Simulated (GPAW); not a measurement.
# LuAs (Fm-3m) in GPAW: convergence with plane-wave cutoff (eV)

Aim: find how far plane-wave cutoff (eV) must go before the results for LuAs settle, at PBE. This setting moves, with any that are tied to it; all else stays.

All numbers are computed with GPAW 26.7.0; they aren't measurements. Logs are shortened: lines on timing, memory, paths and dates and some standing lists are left out, and cuts for length are marked. The log counts tension as positive stress, the text compression.

**1. The structure**

It takes space group Fm-3m (No. 225, cubic). Conventional cell: a = 5.676 Å, b = 5.676 Å, c = 5.676 Å, α = 90.00°, β = 90.00°, γ = 90.00°. Lu (site symmetry m-3m) is surrounded by 6 As at 2.84 Å. As (site symmetry m-3m) has 6 Lu at 2.84 Å as nearest neighbours.

The cell is a database's computed one.

**2. With plane-wave cutoff (eV) 300**

run.py

```python
from ase import Atoms
from ase.dft.bandgap import bandgap
from ase.io import write
from ase.units import GPa
from gpaw import GPAW, PW, setup_paths

setup_paths.insert(0, '.')

atoms = Atoms(['Lu', 'As'],
              cell=[[0.0, 2.838190747, 2.838190747],
                    [2.838190747, 0.0, 2.838190747],
                    [2.838190747, 2.838190747, 0.0]],
              scaled_positions=[[0.5, 0.5, 0.5],
                                [0.0, 0.0, 0.0]],
              pbc=True)

calc = GPAW(mode=PW(300),
            xc='PBE',
            kpts={'size': (6, 6, 6), 'gamma': True},
            occupations={'name': 'fermi-dirac', 'width': 0.05},
            setups={'As': 'jth', 'Lu': 'jth'},
            nbands=-14,
            convergence={'density': 1e-05, 'energy': 1e-05},
            maxiter=100,
            txt='gpaw.txt')
atoms.calc = calc
energy = atoms.get_potential_energy()
forces = atoms.get_forces()
stress = atoms.get_stress()
calc.write('gs.gpw')
write('result.traj', atoms)
print(f'Energy: {energy:.6f} eV')
print('Forces (eV/A):')
print(forces.round(4))
print('Stress (GPa):', (stress / GPa).round(3))
print('Fermi level:', round(calc.get_fermi_level(), 4), 'eV')
print(f'Gap: {bandgap(calc)[0]:.4f} eV, direct: {bandgap(calc, direct=True)[0]:.4f} eV')
```

Potentials or basis: JTH PAW 2.0, PBE, pw.

Launch:

```console
$ OMP_NUM_THREADS=1 python run.py
```

Wall time 17 s (1 thread of Arm Neoverse V2, shared host); peak memory 0.15 GiB.

Results:

```
Free energy            : -8.6286 eV
Pressure               : -68.2 GPa
Band gap on the k mesh : none (metal or under the smearing width)
```

**3. With plane-wave cutoff (eV) 350**

Changes to run.py since step 2:

```diff
@@ -16,3 +16,3 @@
 
-calc = GPAW(mode=PW(300),
+calc = GPAW(mode=PW(350),
             xc='PBE',
```

Potentials or basis: JTH PAW 2.0, PBE, pw.

Launch:

```console
$ OMP_NUM_THREADS=1 python run.py
```

Wall time 18 s (1 thread of Arm Neoverse V2, shared host); peak memory 0.15 GiB.

What came out:

```
Free energy            : -11.2120 eV
Pressure               : -15.3 GPa
Band gap on the k mesh : none (metal or under the smearing width)
```

**4. With plane-wave cutoff (eV) 400**

Changes to run.py since step 3:

```diff
@@ -16,3 +16,3 @@
 
-calc = GPAW(mode=PW(350),
+calc = GPAW(mode=PW(400),
             xc='PBE',
```

Launch:

```console
$ OMP_NUM_THREADS=1 python run.py
```

Wall time 16 s (1 thread of Arm Neoverse V2, shared host); peak memory 0.16 GiB.

Results:

| Quantity | Value |
| --- | --- |
| Free energy | -11.6999 eV |
| Pressure | -1.9 GPa |
| Band gap on the k mesh | none (metal or under the smearing width) |

**5. With plane-wave cutoff (eV) 500**

Changes to run.py since step 4:

```diff
@@ -16,3 +16,3 @@
 
-calc = GPAW(mode=PW(400),
+calc = GPAW(mode=PW(500),
             xc='PBE',
```

Launch:

```console
$ OMP_NUM_THREADS=1 python run.py
```

Wall time 25 s (1 thread of Arm Neoverse V2, shared host); peak memory 0.17 GiB.

What came out:

* Free energy: -11.7676 eV
* Pressure: 1.0 GPa
* Band gap on the k mesh: none (metal or under the smearing width)

**6. With plane-wave cutoff (eV) 600**

Changes to run.py since step 5:

```diff
@@ -16,3 +16,3 @@
 
-calc = GPAW(mode=PW(500),
+calc = GPAW(mode=PW(600),
             xc='PBE',
```

Potentials or basis: JTH PAW 2.0, PBE, pw.

Launch:

```console
$ OMP_NUM_THREADS=1 python run.py
```

It took 29 s on 1 thread of Arm Neoverse V2, shared host; peak memory 0.18 GiB.

The run converged. Its results:

```
Free energy            : -11.7962 eV
Pressure               : 0.7 GPa
Band gap on the k mesh : none (metal or under the smearing width)
```

**7. With plane-wave cutoff (eV) 700**

Changes to run.py since step 6:

```diff
@@ -16,3 +16,3 @@
 
-calc = GPAW(mode=PW(600),
+calc = GPAW(mode=PW(700),
             xc='PBE',
```

Launch:

```console
$ OMP_NUM_THREADS=1 python run.py
```

It took 31 s on 1 thread of Arm Neoverse V2, shared host; peak memory 0.19 GiB.

The run converged. Its results:

```yaml
Free_energy: -11.8114 eV
Pressure: 1.0 GPa
Band_gap_on_the_k_mesh: none (metal or under the smearing width)
```

**8. With plane-wave cutoff (eV) 800**

Changes to run.py since step 7:

```diff
@@ -16,3 +16,3 @@
 
-calc = GPAW(mode=PW(700),
+calc = GPAW(mode=PW(800),
             xc='PBE',
```

Launch:

```console
$ OMP_NUM_THREADS=1 python run.py
```

Run time: 43 s. Hardware: 1 thread of Arm Neoverse V2, shared host; peak memory 0.21 GiB.

Results (log left out):

* Free energy: -11.8139 eV
* Pressure: 1.0 GPa
* Band gap on the k mesh: none (metal or under the smearing width)

**9. With plane-wave cutoff (eV) 1000**

Changes to run.py since step 8:

```diff
@@ -16,3 +16,3 @@
 
-calc = GPAW(mode=PW(800),
+calc = GPAW(mode=PW(1000),
             xc='PBE',
```

Potentials or basis: JTH PAW 2.0, PBE, pw.

Launch:

```console
$ OMP_NUM_THREADS=1 python run.py
```

Run time: 58 s. Hardware: 1 thread of Arm Neoverse V2, shared host; peak memory 0.24 GiB.

It converged, with:

```yaml
Free_energy: -11.8204 eV
Pressure: 1.0 GPa
Band_gap_on_the_k_mesh: none (metal or under the smearing width)
```

**10. With plane-wave cutoff (eV) 1200**

Changes to run.py since step 9:

```diff
@@ -16,3 +16,3 @@
 
-calc = GPAW(mode=PW(1000),
+calc = GPAW(mode=PW(1200),
             xc='PBE',
```

Potentials or basis: JTH PAW 2.0, PBE, pw.

Launch:

```console
$ OMP_NUM_THREADS=1 python run.py
```

gpaw.txt:

```text
__  _  _
 | _ |_)|_||  |
 |__||  | ||/\| - 26.7.0

Input parameters:
  mode=PW(ecut=1200.0),
  convergence={'density': 1e-05, 'energy': 1e-05},
  kpts=MonkhorstPack(size=(6, 6, 6), gamma=True),
  maxiter=100,
  nbands=-14,
  occupations=Occupations(name='fermi-dirac', width=0.05),
  setups={'As': 'jth', 'Lu': 'jth'},
  xc=XC(name='PBE')

Diagonalizing LCAO Hamiltonian
Converting LCAO to pw mode

                Lu

       As

Atoms  # Å, Bohr magnetons
|   | symbol |        x |        y |        z |    initial magnetic moments |
|---|--------|----------|----------|----------|-----------------------------|
| 0 |     Lu | 2.838191 | 2.838191 | 2.838191 | ( 0.0000,  0.0000,  0.0000) |
| 1 |     As | 0.000000 | 0.000000 | 0.000000 | ( 0.0000,  0.0000,  0.0000) |

Unit cell  # Å
| periodic |        x |        y |        z |  lengths |    angles |
|----------|----------|----------|----------|----------|-----------|
|      yes | 0.000000 | 2.838191 | 2.838191 | 4.013808 | 60.000000 |
|      yes | 2.838191 | 0.000000 | 2.838191 | 4.013808 | 60.000000 |
|      yes | 2.838191 | 2.838191 | 0.000000 | 4.013808 | 60.000000 |

Number of symmetries: 48
Symmetry operations  # r_c * U_cc + t_c -> r_c
|    | kind |            matrix            |
|----|------|------------------------------|
|  0 |  σ   |  1, 0, 0,  1, 0,-1,  1,-1, 0 |
|  1 |  C2  |  1, 0, 0,  1,-1, 0,  1, 0,-1 |
|  2 |  E   |  1, 0, 0,  0, 1, 0,  0, 0, 1 |
|  3 |  σ   |  1, 0, 0,  0, 0, 1,  0, 1, 0 |
|  4 |  C4  |  1, 0,-1,  1, 0, 0,  1,-1, 0 |
|  5 |  S6  |  1, 0,-1,  1,-1, 0,  1, 0, 0 |
|  6 |  σ   |  1, 0,-1,  0, 1,-1,  0, 0,-1 |
|  7 |  C3  |  1, 0,-1,  0, 0,-1,  0, 1,-1 |
|  8 |  S6  |  1,-1, 0,  1, 0, 0,  1, 0,-1 |
|  9 |  C4  |  1,-1, 0,  1, 0,-1,  1, 0, 0 |
| 10 |  C3  |  1,-1, 0,  0,-1, 1,  0,-1, 0 |
| 11 |  σ   |  1,-1, 0,  0,-1, 0,  0,-1, 1 |
| 12 |  σ   |  0, 1, 0,  1, 0, 0,  0, 0, 1 |
| 13 |  C4  |  0, 1, 0,  0, 1,-1, -1, 1, 0 |
| 14 |  C3  |  0, 1, 0,  0, 0, 1,  1, 0, 0 |
| 15 |  S6  |  0, 1, 0, -1, 1, 0,  0, 1,-1 |
| 16 |  C2  |  0, 1,-1,  1, 0,-1,  0, 0,-1 |
| 17 |  σ   |  0, 1,-1,  0, 1, 0, -1, 1, 0 |
| 18 |  S4  |  0, 1,-1,  0, 0,-1,  1, 0,-1 |
| 19 |  C4  |  0, 1,-1, -1, 1, 0,  0, 1, 0 |
| 20 |  C3  |  0, 0, 1,  1, 0, 0,  0, 1, 0 |
| 21 |  σ   |  0, 0, 1,  0, 1, 0,  1, 0, 0 |
| 22 |  S6  |  0, 0, 1,  0,-1, 1, -1, 0, 1 |
| 23 |  C4  |  0, 0, 1, -1, 0, 1,  0,-1, 1 |
| 24 |  S4  |  0, 0,-1,  1, 0,-1,  0, 1,-1 |
| 25 |  C3  |  0, 0,-1,  0, 1,-1,  1, 0,-1 |
| 26 |  C2  |  0, 0,-1,  0,-1, 0, -1, 0, 0 |
| 27 |  S6  |  0, 0,-1, -1, 0, 0,  0,-1, 0 |
| 28 |  S4  |  0,-1, 1,  1,-1, 0,  0,-1, 0 |
| 29 |  C4  |  0,-1, 1,  0, 0, 1, -1, 0, 1 |
| 30 |  C2  |  0,-1, 1,  0,-1, 0,  1,-1, 0 |
| 31 |  σ   |  0,-1, 1, -1, 0, 1,  0, 0, 1 |
| 32 |  C3  |  0,-1, 0,  1,-1, 0,  0,-1, 1 |
| 33 |  S6  |  0,-1, 0,  0, 0,-1, -1, 0, 0 |
| 34 |  S4  |  0,-1, 0,  0,-1, 1,  1,-1, 0 |
| 35 |  C2  |  0,-1, 0, -1, 0, 0,  0, 0,-1 |
| 36 |  C2  | -1, 1, 0,  0, 1, 0,  0, 1,-1 |
| 37 |  S6  | -1, 1, 0,  0, 1,-1,  0, 1, 0 |
| 38 |  S4  | -1, 1, 0, -1, 0, 1, -1, 0, 0 |
| 39 |  C3  | -1, 1, 0, -1, 0, 0, -1, 0, 1 |
| 40 |  S6  | -1, 0, 1,  0, 0, 1,  0,-1, 1 |
| 41 |  C2  | -1, 0, 1,  0,-1, 1,  0, 0, 1 |
| 42 |  C3  | -1, 0, 1, -1, 1, 0, -1, 0, 0 |
| 43 |  S4  | -1, 0, 1, -1, 0, 0, -1, 1, 0 |
| 44 |  C2  | -1, 0, 0,  0, 0,-1,  0,-1, 0 |
| 45 |  i   | -1, 0, 0,  0,-1, 0,  0, 0,-1 |
| 46 |  σ   | -1, 0, 0, -1, 1, 0, -1, 0, 1 |
| 47 |  C2  | -1, 0, 0, -1, 0, 1, -1, 1, 0 |

BZ-sampling:
  Number of BZ points: 216
  Number of IBZ points: 16

  Monkhorst-Pack size: [6, 6, 6]
  Monkhorst-Pack shift: [0.08333333333333333, 0.08333333333333333, 0.08333333333333333]

K-points  # in reciprocal-cell coordinates
|     |                                coordinates |     weight |
|-----|--------------------------------------------|------------|
|   0 | (  0.00000000,   0.00000000,   0.00000000) | 0.00462963 |
|   1 | (  0.16666667,   0.16666667,   0.00000000) | 0.02777778 |
|   2 | (  0.16666667,   0.16666667,   0.16666667) | 0.03703704 |
|   3 | (  0.33333333,   0.16666667,   0.16666667) | 0.05555556 |
|   4 | (  0.33333333,   0.33333333,  -0.33333333) | 0.05555556 |
|   5 | (  0.33333333,   0.33333333,   0.00000000) | 0.02777778 |
|   6 | (  0.33333333,   0.33333333,   0.16666667) | 0.11111111 |
|   7 | (  0.33333333,   0.33333333,   0.33333333) | 0.03703704 |
|   8 | (  0.50000000,   0.33333333,  -0.33333333) | 0.11111111 |
|   9 | (  0.50000000,   0.33333333,  -0.16666667) | 0.05555556 |
| ... |                                            |            |
|  15 | (  0.50000000,   0.50000000,   0.50000000) | 0.01851852 |

Plane wave coefficients: 4338
Cutoff: 1200.0 eV

Spin-components: 1 (collinear spins)
Bands:           34
Projectors:      14
Spin-degeneracy: 2
Datatype:        complex128

Parallelization:
  kpt:    1
  domain: 1
  band:   1

Density:
  Valence electrons: 40.0
  Components: 1
  Grid points: [35 35 35]
  Charge: 0.0  # |e|

Potential:
  Grid points: [35 35 35]

species:
  Lu:
    name:    Lutetium
    Z:       71.0
    valence: 25
    core:    46
    charge:  0.0  # [|e|]
    compensation charges:
      type: sinc
      rc: 1.22  # [Å]
      lmax: 2
    cutoffs:
      filter: 1.33  # [Å]
      core: 1.59  # [Å]
    projectors
    | kind |    occ | energy [eV] | rcut [Å] |
    |------|--------|-------------|----------|
    |   5s |  2.000 |     -61.059 |    0.785 |
    |   6s |  2.000 |      -4.659 |    0.785 |
    |   5p |  6.000 |     -31.662 |    1.327 |
    |    p |        |      47.620 |    1.327 |
    |   5d |  1.000 |      -1.750 |    1.327 |
    |    d |        |      20.409 |    1.327 |
    |   4f | 14.000 |      -9.624 |    1.111 |
    |    f |        |      57.144 |    1.111 |

    Using partial waves for Lu as LCAO basis

  As:
    name:    Arsenic
    Z:       33.0
    valence: 15
    core:    18
    charge:  0.0  # [|e|]
    compensation charges:
      type: bessel
      rc: 0.90  # [Å]
      lmax: 2
    cutoffs:
      filter: 1.11  # [Å]
      core: 1.86  # [Å]
    projectors
    | kind |    occ | energy [eV] | rcut [Å] |
    |------|--------|-------------|----------|
    |   4s |  2.000 |     -14.494 |    1.113 |
    |    s |        |      27.211 |    1.113 |
    |   4p |  3.000 |      -5.195 |    1.113 |
    |    p |        |      27.211 |    1.113 |
    |   3d | 10.000 |     -40.646 |    1.113 |
    |    d |        |       0.000 |    1.113 |

    Using partial waves for As as LCAO basis

Reference energy: -457808.467502  # eV

eigensolver:
  PPCG
  Converge bands: occupied
  niter=2

density mixing:
  MSR1-Mixer
  Pratt-step length: 0.05
  Maximum mixing coefficient: 0.75
  Old densities: 10
  SVD Regularization: 0.005
  Good broyden scale: 1.0
  Trust region scale: 1.0
  Backstep threshold: 4.0
  History deletion threshold: 6.0
  Fourier metric: weight=20.0, sigma=0.015

occupation numbers:
  Fermi-Dirac:
    width: 0.0500  # eV

poisson solver:
  ecut: 9600.0  # eV

xc functional:
[... 9 lines left out ...]
|iter     | |      energy | eigst |  dens |
|---------|-|-------------|-------|-------|
|iter:   1| | -273.371286 | +1.60 |       |
|iter:   2| | -215.736502 | +0.25 | -0.25 |
|iter:   3| | -196.972499 | +1.67 | -0.30 |
|iter:   4| | -119.790635 | +1.23 | -0.20 |
|iter:   5| |  -24.691305 | -0.05 | -0.62 |
|iter:   6| |  -14.278061 | -0.29 | -1.26 |
|iter:   7| |  -15.170907 | -0.33 | -1.34 |
|iter:   8| |  -17.163399 | -0.11 | -1.40 |
|iter:   9| |  -13.043391 | -0.26 | -1.07 |
|iter:  10| |  -11.958428 | -1.75 | -1.71 |
|iter:  11| |  -11.824142 | -2.19 | -2.15 |
|iter:  12| |  -11.827213 | -4.15 | -2.66 |
|iter:  13| |  -11.820407 | -3.64 | -2.78 |
|iter:  14| |  -11.819950 | -4.72 | -3.17 |
|iter:  15| |  -11.819921 | -6.10 | -3.51 |
|iter:  16| |  -11.819901c| -5.92 | -3.99 |
|iter:  17| |  -11.819902c| -7.70c| -4.98 |
|iter:  18| |  -11.819902c| -8.63c| -6.17c|

Converged in 18 steps
Energy contributions relative to reference atoms: (reference = -457808.467502)

Energy contributions:
  Kinetic:           8.887057
  Coulomb:          -8.558703
  Zero:             -0.086387
  External:          0.000000
  Xc:              -12.060287
  Entropy:          -0.003163
  Spinorbit:         0.000000
  ----------------------------
  Free energy:     -11.821483
  Extrapolated:    -11.819902

dipole moment: (-17.300263, -17.300263, -17.300263)  # |e|*Ang

Fermi level: 6.183
Eigenvalues  # (at kpt = [0.000, 0.000, 0.000])
| band index |      eig [eV] | occ [0-2] |
|------------|---------------|-----------|
|          0 |       -49.742 |     2.000 |
|        ... |               |           |
|          9 |        -5.217 |     2.000 |
|         10 |         1.537 |     2.000 |
|         11 |         1.537 |     2.000 |
|         12 |         1.537 |     2.000 |
|         13 |         1.573 |     2.000 |
|         14 |         1.619 |     2.000 |
[... 8 lines left out ...]
|         23 |         8.790 |     0.000 |
|         24 |         8.790 |     0.000 |
|        ... |               |           |
|         33 |        25.744 |     0.000 |

No gap
No difference between direct/indirect transitions

Forces  # eV/Ang
|        x |        y |       z |
|----------|----------|---------|
| -0.00000 | -0.00000 | 0.00000 |  # Lu   0
|  0.00000 |  0.00000 | 0.00000 |  # As   1

Stress tensor  # eV/Ang^3
|         x |         y |         z |
|-----------|-----------|-----------|
| -0.006275 |  0.000000 |  0.000000 |
|  0.000000 | -0.006275 | -0.000000 |
|  0.000000 | -0.000000 | -0.006275 |

# Writing to gs.gpw (mode='')
```

Wall time 90 s (1 thread of Arm Neoverse V2, shared host); peak memory 0.29 GiB.

Results:

| Property | Result |
| --- | --- |
| Free energy | -11.8215 eV |
| Pressure | 1.0 GPa |
| Band gap on the k mesh | none (metal or under the smearing width) |

**11. The series at a glance**

```
plane-wave cutoff (eV)  energy less the tightest run, at zero smearing (meV/atom)  pressure (GPa)  SCF cycles  CPU time (s)  peak memory (GiB)
                   300                                                    1596.41          -68.18          18            17               0.15
                   350                                                     304.73          -15.33          18            18               0.15
                   400                                                      60.80           -1.95          18            16               0.16
                   500                                                      26.96            0.97          18            25               0.17
                   600                                                      12.64            0.69          17            29               0.18
                   700                                                       5.06            0.97          18            31               0.19
                   800                                                       3.78            0.99          18            43               0.21
                  1000                                                       0.53            1.00          18            58               0.24
                  1200                                                       0.00            1.01          18            90               0.29
```

Against the tightest run, the energy stays within 1 meV/atom from 1000 on; the pressure stays within 0.1 GPa from 700 on. The tightest run that finished is the yardstick and may itself not be fully converged.

Caveats: one-centre terms of the f shell are cut off; the program truncates these outside data sets.
